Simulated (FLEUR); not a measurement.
# BaBrF (P4/nmm) in FLEUR: band structure with r2SCAN

Aim: the band structure of BaBrF with r2SCAN.

Program: FLEUR MaX-R8.1 (later development tree). These are calculated values, not measurements. Logs are shortened: lines on timing, memory, paths and dates and some standing lists are left out, and cuts for length are marked.

### Step 1. The structure

It takes space group P4/nmm (No. 129, tetragonal). The conventional cell has a = 4.508 Å, b = 4.508 Å, c = 7.441 Å, α = 90.00°, β = 90.00°, γ = 90.00°. Ba (site symmetry 4mm) has 4 F at 2.67 Å as nearest neighbours. Around Br (site symmetry 4mm) lie 5 Ba at 3.40 to 3.41 Å and 4 F at 3.45 Å and 4 Br at 3.89 Å. F (site symmetry -4m2) is surrounded by 4 Ba at 2.67 Å.

### Step 2. Band structure, r2SCAN

inp.xml

```xml
<?xml version="1.0" encoding="UTF-8" standalone="no"?>
<fleurInput fleurInputVersion="0.39">
   <comment>
      BaBrF                                                                                               
   </comment>
   <calculationSetup>
      <cutoffs Kmax="4.1" Gmax="12.7" GmaxXC="12.7" numbands="0"/>
      <scfLoop itmax="80" minDistance="0.0001" maxIterBroyd="30" imix="Anderson" alpha="0.05" precondParam="0.0" spinf="2.0" sdNocoIR="T"/>
      <coreElectrons ctail="F" frcor="F" kcrel="0" coretail_lmax="0"/>
      <xcFunctional name="LibXC" relativisticCorrections="F">
         <LibXCName exchange="mgga_x_r2scan" correlation="mgga_c_r2scan"/>
         <AuxGGA exchange="117" correlation="130"/>
      </xcFunctional>
      <magnetism jspins="1"/>
      <soc l_soc="F" theta="0.0" phi="0.0" spav="F"/>
      <expertModes spex="0" secvar="F"/>
      <geometryOptimization l_f="F" forcealpha="1.0" forcemix="BFGS" epsdisp="0.00001" epsforce="0.00001"/>
      <ldaU l_linMix="F" mixParam="0.05" spinf="1.0"/>
   </calculationSetup>
   <cell>
      <bzIntegration valenceElectrons="88.0" mode="hist" fermiSmearingEnergy="0.00183747">
         <kPointListSelection listName="default-1"/>
         <!-- k-points included here -->
         <xi:include xmlns:xi="http://www.w3.org/2001/XInclude" href="kpts.xml"> </xi:include>
      </bzIntegration>
[... 56 lines left out ...]
   </atomSpecies>
   <atomGroups>
      <atomGroup species="Barium (Ba)">
         <relPos label="                   1">-1.000/4.000 1.000/4.000 -.1911000000</relPos>
         <relPos label="                   2">1.000/4.000 -1.000/4.000 .1911000000</relPos>
         <force calculate="T" relaxXYZ="TTT"/>
      </atomGroup>
      <atomGroup species="Bromine (Br)">
         <relPos label="                   3">-1.000/4.000 1.000/4.000 .3503000000</relPos>
         <relPos label="                   4">1.000/4.000 -1.000/4.000 -.3503000000</relPos>
         <force calculate="T" relaxXYZ="TTT"/>
      </atomGroup>
      <atomGroup species="Fluorine (F)">
         <relPos label="                   5">1.000/4.000 1.000/4.000 .0000000000</relPos>
         <relPos label="                   6">-1.000/4.000 -1.000/4.000 .0000000000</relPos>
         <force calculate="T" relaxXYZ="TTT"/>
      </atomGroup>
   </atomGroups>
   <output dos="F" band="F" slice="F">
      <checks vchk="F" cdinf="F"/>
      <bandDOS minEnergy="-.5*Htr" maxEnergy="0.5*Htr" sigma="0.015" storeEVData="T"/>
      <vacuumDOS vacdos="F" integ="F" star="F" nstars="0" locx1="0.0" locy1="0.0" locx2="0.0" locy2="0.0" nstm="0" tworkf="0.0"/>
      <unfoldingBand unfoldBand="F" supercellX="1" supercellY="1" supercellZ="1"/>
      <plotting iplot="0" polar="F">
         <plot TwoD="T" vec1="  1.0  0.0  0.0" vec2="  0.0  1.0  0.0" vec3="  0.0  0.0  1.0" zero="  0.0  0.0  0.0" file="plot"/>
      </plotting>
      <chargeDensitySlicing numkpt="0" minEigenval="0.0" maxEigenval="0.0" nnne="0" pallst="F"/>
      <specialOutput eonly="F"/>
      <moessbauerParams electricFieldGradient="T" isomerShift="T" coreHyperfine="T" valenceHyperfine="T"/>
      <magneticCircularDichroism mcd="F" energyLo="-10.0" energyUp="0.0"/>
   </output>
  <!-- We include the file relax.xml here to enable relaxations (see documentation) -->
  <xi:include xmlns:xi="http://www.w3.org/2001/XInclude" href="relax.xml"> <xi:fallback/> </xi:include>
</fleurInput>
```

crystal.txt

```
BaBrF
&input cartesian=F /
4.5080000000  0.0000000000  0.0000000000
0.0000000000  4.5080000000  0.0000000000
0.0000000000  0.0000000000  7.4410000000
1.8897261246
1.0 1.0 1.0

6
56 0.0000000000  0.5000000000  0.8089000000
56 0.5000000000  0.0000000000  0.1911000000
35 0.0000000000  0.5000000000  0.3503000000
35 0.5000000000  0.0000000000  0.6497000000
9 0.5000000000  0.5000000000  0.0000000000
9 0.0000000000  0.0000000000  0.0000000000

&kpt div1=6 div2=6 div3=4 gamma=T /
```

inp.xml (bands)

```
<?xml version="1.0" encoding="UTF-8" standalone="no"?>
<fleurInput fleurInputVersion="0.39">
   <comment>
      BaBrF                                                                                               
   </comment>
   <calculationSetup>
      <cutoffs Kmax="4.1" Gmax="12.7" GmaxXC="12.7" numbands="0"/>
      <scfLoop itmax="80" minDistance="0.0001" maxIterBroyd="30" imix="Anderson" alpha="0.05" precondParam="0.0" spinf="2.0" sdNocoIR="T"/>
      <coreElectrons ctail="F" frcor="F" kcrel="0" coretail_lmax="0"/>
      <xcFunctional name="LibXC" relativisticCorrections="F">
         <LibXCName exchange="mgga_x_r2scan" correlation="mgga_c_r2scan"/>
         <AuxGGA exchange="117" correlation="130"/>
      </xcFunctional>
      <magnetism jspins="1"/>
      <soc l_soc="F" theta="0.0" phi="0.0" spav="F"/>
      <expertModes spex="0" secvar="F"/>
      <geometryOptimization l_f="F" forcealpha="1.0" forcemix="BFGS" epsdisp="0.00001" epsforce="0.00001"/>
      <ldaU l_linMix="F" mixParam="0.05" spinf="1.0"/>
   </calculationSetup>
   <cell>
      <bzIntegration valenceElectrons="88.0" mode="hist" fermiSmearingEnergy="0.00183747">
         <kPointListSelection listName="path-1"/>
         <!-- k-points included here -->
         <xi:include xmlns:xi="http://www.w3.org/2001/XInclude" href="kpts.xml"> </xi:include>
[... 57 lines left out ...]
   </atomSpecies>
   <atomGroups>
      <atomGroup species="Barium (Ba)">
         <relPos label="                   1">-1.000/4.000 1.000/4.000 -.1911000000</relPos>
         <relPos label="                   2">1.000/4.000 -1.000/4.000 .1911000000</relPos>
         <force calculate="T" relaxXYZ="TTT"/>
      </atomGroup>
      <atomGroup species="Bromine (Br)">
         <relPos label="                   3">-1.000/4.000 1.000/4.000 .3503000000</relPos>
         <relPos label="                   4">1.000/4.000 -1.000/4.000 -.3503000000</relPos>
         <force calculate="T" relaxXYZ="TTT"/>
      </atomGroup>
      <atomGroup species="Fluorine (F)">
         <relPos label="                   5">1.000/4.000 1.000/4.000 .0000000000</relPos>
         <relPos label="                   6">-1.000/4.000 -1.000/4.000 .0000000000</relPos>
         <force calculate="T" relaxXYZ="TTT"/>
      </atomGroup>
   </atomGroups>
   <output dos="F" band="T" slice="F">
      <checks vchk="F" cdinf="F"/>
      <bandDOS minEnergy="-.5*Htr" maxEnergy="0.5*Htr" sigma="0.015" storeEVData="T"/>
      <vacuumDOS vacdos="F" integ="F" star="F" nstars="0" locx1="0.0" locy1="0.0" locx2="0.0" locy2="0.0" nstm="0" tworkf="0.0"/>
      <unfoldingBand unfoldBand="F" supercellX="1" supercellY="1" supercellZ="1"/>
      <plotting iplot="0" polar="F">
         <plot TwoD="T" vec1="  1.0  0.0  0.0" vec2="  0.0  1.0  0.0" vec3="  0.0  0.0  1.0" zero="  0.0  0.0  0.0" file="plot"/>
      </plotting>
      <chargeDensitySlicing numkpt="0" minEigenval="0.0" maxEigenval="0.0" nnne="0" pallst="F"/>
      <specialOutput eonly="F"/>
      <moessbauerParams electricFieldGradient="T" isomerShift="T" coreHyperfine="T" valenceHyperfine="T"/>
      <magneticCircularDichroism mcd="F" energyLo="-10.0" energyUp="0.0"/>
   </output>
  <!-- We include the file relax.xml here to enable relaxations (see documentation) -->
  <xi:include xmlns:xi="http://www.w3.org/2001/XInclude" href="relax.xml"> <xi:fallback/> </xi:include>
</fleurInput>
```

Potentials or basis: all-electron, FLAPW.

On the command line:

```
> inpgen -f crystal.txt -profile fastHighL
> # inp.xml edited to the form shown
> mpirun -n 4 fleur_MPI -pe_per_kpt 1
> mpirun -n 4 fleur_MPI -pe_per_kpt 1   # second run, on inp.xml (bands)
```

The log of the run:

```text
Welcome to FLEUR        (www.flapw.de)
      MaX-Release 8.1          (www.max-centre.eu)

 func_ids         498         497         498         497
 func_ids         498         497         498         497
 func_ids         498         497         498         497
 MetaGGA potential functional detected - V_tau will be computed
 func_ids         498         497         498         497
 MetaGGA potential functional detected - V_tau will be computed
 Auxiliary Potential for radial basis: exchange=         117  correlation=         130
 MetaGGA potential functional detected - V_tau will be computed
 Auxiliary Potential for radial basis: exchange=         117  correlation=         130
 Auxiliary Potential for radial basis: exchange=         117  correlation=         130
 MetaGGA potential functional detected - V_tau will be computed
 Auxiliary Potential for radial basis: exchange=         117  correlation=         130
The functional 'Re-regularized SCAN exchange by Furness et al' is an exchange functional, it belongs to the 'MGGA' family and is defined in the reference(s):
[1] J. W. Furness, A. D. Kaplan, J. Ning, J. P. Perdew, and J. Sun.,  J. Phys. Chem. Lett. 11, 8208-8215 (2020)
[2] J. W. Furness, A. D. Kaplan, J. Ning, J. P. Perdew, and J. Sun.,  J. Phys. Chem. Lett. 11, 9248-9248 (2020)
The functional 'Re-regularized SCAN correlation by Furness et al' is a correlation functional, it belongs to the 'MGGA' family and is defined in the reference(s):
[... 10 lines left out ...]
[1] J. W. Furness, A. D. Kaplan, J. Ning, J. P. Perdew, and J. Sun.,  J. Phys. Chem. Lett. 11, 8208-8215 (2020)
[2] J. W. Furness, A. D. Kaplan, J. Ning, J. P. Perdew, and J. Sun.,  J. Phys. Chem. Lett. 11, 9248-9248 (2020)
 Using same functional for VXC and EXC
The functional 'Re-regularized SCAN exchange by Furness et al' is an exchange functional, it belongs to the 'MGGA' family and is defined in the reference(s):
[1] J. W. Furness, A. D. Kaplan, J. Ning, J. P. Perdew, and J. Sun.,  J. Phys. Chem. Lett. 11, 8208-8215 (2020)
[2] J. W. Furness, A. D. Kaplan, J. Ning, J. P. Perdew, and J. Sun.,  J. Phys. Chem. Lett. 11, 9248-9248 (2020)
The functional 'Re-regularized SCAN correlation by Furness et al' is a correlation functional, it belongs to the 'MGGA' family and is defined in the reference(s):
[1] J. W. Furness, A. D. Kaplan, J. Ning, J. P. Perdew, and J. Sun.,  J. Phys. Chem. Lett. 11, 8208-8215 (2020)
[2] J. W. Furness, A. D. Kaplan, J. Ning, J. P. Perdew, and J. Sun.,  J. Phys. Chem. Lett. 11, 9248-9248 (2020)
 Using same functional for VXC and EXC
[1] J. W. Furness, A. D. Kaplan, J. Ning, J. P. Perdew, and J. Sun.,  J. Phys. Chem. Lett. 11, 8208-8215 (2020)
[2] J. W. Furness, A. D. Kaplan, J. Ning, J. P. Perdew, and J. Sun.,  J. Phys. Chem. Lett. 11, 9248-9248 (2020)
 Using same functional for VXC and EXC
 Using same functional for VXC and EXC

 ========== k-point set info ==========
 Selected k-point list: default-1
 k-point list type: mesh
 6 x 6 x 4
 Number of k points: 30

 ------------Calculation Setup---------------------------
 Number of MPI-tasks      :            4
 Number of PE/node        :            4
 Number of OMP-threads    :            1
 Using exactly            1  PE per kpt
 Using exactly            1  PE per kpt
 Using exactly            1  PE per kpt
 Using exactly            1  PE per kpt
 k-points in parallel     :            4
 pe's per k-point         :            1
 No of k-point loops      :            7
 Info/Warning             : your k-point parallelism is not fully load-balanced
 Eigenvalue solver        :       lapack
 Number of basis functions:         1455
 Approximate size of matrices (H+S) per k-point:         0.032 GB
 --------------------------------------------------------
The functional 'Hammer, Hansen, and Norskov' is an exchange functional, it belongs to the 'GGA' family and is defined in the reference(s):
[1] B. Hammer, L. B. Hansen, and J. K. Nørskov.,  Phys. Rev. B 59, 7413 (1999)
The functional 'Perdew, Burke & Ernzerhof' is a correlation functional, it belongs to the 'GGA' family and is defined in the reference(s):
The functional 'Hammer, Hansen, and Norskov' is an exchange functional, it belongs to the 'GGA' family and is defined in the reference(s):
[1] B. Hammer, L. B. Hansen, and J. K. Nørskov.,  Phys. Rev. B 59, 7413 (1999)
The functional 'Perdew, Burke & Ernzerhof' is a correlation functional, it belongs to the 'GGA' family and is defined in the reference(s):
[1] J. P. Perdew, K. Burke, and M. Ernzerhof.,  Phys. Rev. Lett. 77, 3865 (1996)
[2] J. P. Perdew, K. Burke, and M. Ernzerhof.,  Phys. Rev. Lett. 78, 1396 (1997)
 Using same functional for VXC and EXC
 Using auxiliary GGA potential for the first iteration of MetaGGA calculation.
The functional 'Hammer, Hansen, and Norskov' is an exchange functional, it belongs to the 'GGA' family and is defined in the reference(s):
[1] B. Hammer, L. B. Hansen, and J. K. Nørskov.,  Phys. Rev. B 59, 7413 (1999)
The functional 'Perdew, Burke & Ernzerhof' is a correlation functional, it belongs to the 'GGA' family and is defined in the reference(s):
[1] J. P. Perdew, K. Burke, and M. Ernzerhof.,  Phys. Rev. Lett. 77, 3865 (1996)
[2] J. P. Perdew, K. Burke, and M. Ernzerhof.,  Phys. Rev. Lett. 78, 1396 (1997)
 Using same functional for VXC and EXC
 Using auxiliary GGA potential for the first iteration of MetaGGA calculation.
The functional 'Hammer, Hansen, and Norskov' is an exchange functional, it belongs to the 'GGA' family and is defined in the reference(s):
[1] B. Hammer, L. B. Hansen, and J. K. Nørskov.,  Phys. Rev. B 59, 7413 (1999)
The functional 'Perdew, Burke & Ernzerhof' is a correlation functional, it belongs to the 'GGA' family and is defined in the reference(s):
[1] J. P. Perdew, K. Burke, and M. Ernzerhof.,  Phys. Rev. Lett. 77, 3865 (1996)
[2] J. P. Perdew, K. Burke, and M. Ernzerhof.,  Phys. Rev. Lett. 78, 1396 (1997)
 Using same functional for VXC and EXC
 Using auxiliary GGA potential for the first iteration of MetaGGA calculation.
[1] J. P. Perdew, K. Burke, and M. Ernzerhof.,  Phys. Rev. Lett. 77, 3865 (1996)
[2] J. P. Perdew, K. Burke, and M. Ernzerhof.,  Phys. Rev. Lett. 78, 1396 (1997)
 Using same functional for VXC and EXC
 Using auxiliary GGA potential for the first iteration of MetaGGA calculation.
 Reset of history
 Reset of history
 Iteration:     1   Distance:      23.47999521 me/bohr^3
The functional 'Hammer, Hansen, and Norskov' is an exchange functional, it belongs to the 'GGA' family and is defined in the reference(s):
[1] B. Hammer, L. B. Hansen, and J. K. Nørskov.,  Phys. Rev. B 59, 7413 (1999)
The functional 'Perdew, Burke & Ernzerhof' is a correlation functional, it belongs to the 'GGA' family and is defined in the reference(s):
[1] J. P. Perdew, K. Burke, and M. Ernzerhof.,  Phys. Rev. Lett. 77, 3865 (1996)
[2] J. P. Perdew, K. Burke, and M. Ernzerhof.,  Phys. Rev. Lett. 78, 1396 (1997)
The functional 'Hammer, Hansen, and Norskov' is an exchange functional, it belongs to the 'GGA' family and is defined in the reference(s):
[1] B. Hammer, L. B. Hansen, and J. K. Nørskov.,  Phys. Rev. B 59, 7413 (1999)
The functional 'Perdew, Burke & Ernzerhof' is a correlation functional, it belongs to the 'GGA' family and is defined in the reference(s):
[1] J. P. Perdew, K. Burke, and M. Ernzerhof.,  Phys. Rev. Lett. 77, 3865 (1996)
[2] J. P. Perdew, K. Burke, and M. Ernzerhof.,  Phys. Rev. Lett. 78, 1396 (1997)
 Using same functional for VXC and EXC
The functional 'Hammer, Hansen, and Norskov' is an exchange functional, it belongs to the 'GGA' family and is defined in the reference(s):
[1] B. Hammer, L. B. Hansen, and J. K. Nørskov.,  Phys. Rev. B 59, 7413 (1999)
The functional 'Perdew, Burke & Ernzerhof' is a correlation functional, it belongs to the 'GGA' family and is defined in the reference(s):
[1] J. P. Perdew, K. Burke, and M. Ernzerhof.,  Phys. Rev. Lett. 77, 3865 (1996)
[2] J. P. Perdew, K. Burke, and M. Ernzerhof.,  Phys. Rev. Lett. 78, 1396 (1997)
[... 395 lines left out ...]
The functional 'Hammer, Hansen, and Norskov' is an exchange functional, it belongs to the 'GGA' family and is defined in the reference(s):
[1] B. Hammer, L. B. Hansen, and J. K. Nørskov.,  Phys. Rev. B 59, 7413 (1999)
The functional 'Perdew, Burke & Ernzerhof' is a correlation functional, it belongs to the 'GGA' family and is defined in the reference(s):
[1] J. P. Perdew, K. Burke, and M. Ernzerhof.,  Phys. Rev. Lett. 77, 3865 (1996)
[2] J. P. Perdew, K. Burke, and M. Ernzerhof.,  Phys. Rev. Lett. 78, 1396 (1997)
 Using same functional for VXC and EXC
The functional 'Hammer, Hansen, and Norskov' is an exchange functional, it belongs to the 'GGA' family and is defined in the reference(s):
[1] B. Hammer, L. B. Hansen, and J. K. Nørskov.,  Phys. Rev. B 59, 7413 (1999)
The functional 'Perdew, Burke & Ernzerhof' is a correlation functional, it belongs to the 'GGA' family and is defined in the reference(s):
[1] J. P. Perdew, K. Burke, and M. Ernzerhof.,  Phys. Rev. Lett. 77, 3865 (1996)
[2] J. P. Perdew, K. Burke, and M. Ernzerhof.,  Phys. Rev. Lett. 78, 1396 (1997)
 Using same functional for VXC and EXC
 Using same functional for VXC and EXC
 Iteration:    18   Distance:       0.00003704 me/bohr^3

 ********************************************************************
 Run finished successfully
 Stop message:
   all done
 ********************************************************************
```

It took 5.2 min on 4 MPI ranks of Arm Neoverse N1, shared host.

Results:

```
Free energy                                           : -590288.6599 eV
Band gap on the k mesh                                : 5.37 eV, direct
Band gap along the path                               : 5.37 eV, direct
Valence electrons inside the program's atomic spheres : Ba 17.18; Br 16.20; F 7.19 (radii Ba 2.57, Br 2.66, F 2.09 bohr)
```

Levels at the corners of the path, in eV from the valence-band top:
| point | band 41 | band 42 | band 43 | band 44 | band 45 | band 46 | band 47 | band 48 |
| --- | --- | --- | --- | --- | --- | --- | --- | --- |
| Γ | -0.80 | -0.04 | 0.00 | 0.00 | 5.37 | 6.21 | 6.70 | 6.98 |
| X | -0.67 | -0.67 | -0.33 | -0.33 | 6.52 | 6.52 | 6.98 | 6.98 |
| M | -0.66 | -0.66 | -0.31 | -0.31 | 6.92 | 6.92 | 7.45 | 7.45 |
| Γ | -0.80 | -0.04 | 0.00 | 0.00 | 5.37 | 6.21 | 6.70 | 6.98 |
| Z | -0.71 | -0.52 | -0.06 | -0.06 | 6.04 | 6.06 | 7.11 | 7.26 |
| R | -0.64 | -0.64 | -0.30 | -0.30 | 6.74 | 6.74 | 7.79 | 7.79 |
| A | -0.62 | -0.62 | -0.30 | -0.30 | 7.55 | 7.55 | 7.85 | 7.85 |
| Z | -0.71 | -0.52 | -0.06 | -0.06 | 6.04 | 6.06 | 7.11 | 7.26 |
| X | -0.67 | -0.67 | -0.33 | -0.33 | 6.52 | 6.52 | 6.98 | 6.98 |
| R | -0.64 | -0.64 | -0.30 | -0.30 | 6.74 | 6.74 | 7.79 | 7.79 |
| M | -0.66 | -0.66 | -0.31 | -0.31 | 6.92 | 6.92 | 7.45 | 7.45 |
| A | -0.62 | -0.62 | -0.30 | -0.30 | 7.55 | 7.55 | 7.85 | 7.85 |

Core levels (eV from the Fermi level):
```
atom                                                                                                                                                                          levels
1 Ba  1s1/2 -37223.4, 2s1/2 -5874.1, 2p1/2 -5531.9, 2p3/2 -5150.2, 3s1/2 -1233.2, 3p1/2 -1089.7, 3p3/2 -1015.9, 4s1/2 -234.9, 3d3/2 -764.6, 3d5/2 -748.9, 4p1/2 -182.8, 4p3/2 -167.4
2 Ba  1s1/2 -37223.4, 2s1/2 -5874.1, 2p1/2 -5531.9, 2p3/2 -5150.2, 3s1/2 -1233.2, 3p1/2 -1089.7, 3p3/2 -1015.9, 4s1/2 -234.9, 3d3/2 -764.6, 3d5/2 -748.9, 4p1/2 -182.8, 4p3/2 -167.4
3 Br                                                                           1s1/2 -13305.7, 2s1/2 -1723.5, 2p1/2 -1550.7, 2p3/2 -1503.3, 3s1/2 -229.2, 3p1/2 -169.1, 3p3/2 -162.3
4 Br                                                                           1s1/2 -13305.7, 2s1/2 -1723.5, 2p1/2 -1550.7, 2p3/2 -1503.3, 3s1/2 -229.2, 3p1/2 -169.1, 3p3/2 -162.3
 5 F                                                                                                                                                                    1s1/2 -652.3
 6 F                                                                                                                                                                    1s1/2 -652.3
```

Caveat: the meta-GGA is that of a development version, with a GGA for the radial functions and cores and without core tails; spin-orbit coupling is left out, which moves the levels of the heavy elements. r2SCAN opens gaps a little over a GGA but as a rule still falls short of measured ones.
